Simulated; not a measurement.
Crystal: YS.

```
CELL_PARAMETERS angstrom
0.00000 2.74365 2.74365
2.74365 0.00000 2.74365
2.74365 2.74365 0.00000
ATOMIC_POSITIONS crystal
Y 0.50000 0.50000 0.50000
S 0.00000 0.00000 0.00000
```

Base run:

| Property | Result |
| --- | --- |
| Program | unnamed code |
| Functional | LDA |
| Potentials or basis | all-electron LAPW, scalar-relativistic |
| Cutoff | 191 eV (chosen from the basis error) |
| Basis error allowed | 0.001 eV/atom |
| k mesh | 8 × 8 × 8 |
| Occupations | fermi-dirac, width 0.05 eV |
| Spin | no spin polarisation |

Its results: pressure -3.8 GPa.

**Question.** After a change of settings the same cell gave: pressure 4.7 GPa. Which change was it?
A. functional from LDA to r2SCAN
B. functional from LDA to PBEsol
C. functional from LDA to RPBE; occupations from fermi-dirac, width 0.05 eV to gaussian, width 0.05 eV

**Answer.** C.

Runs at the PBE level aren't shown here.

Run times: 4 timed runs behind this (inputs of 2 atoms) took 6.7 to 11 s of wall time each, on one thread of Arm Neoverse V1 or Arm Neoverse V2. The hosts were shared, and the program was a development build.
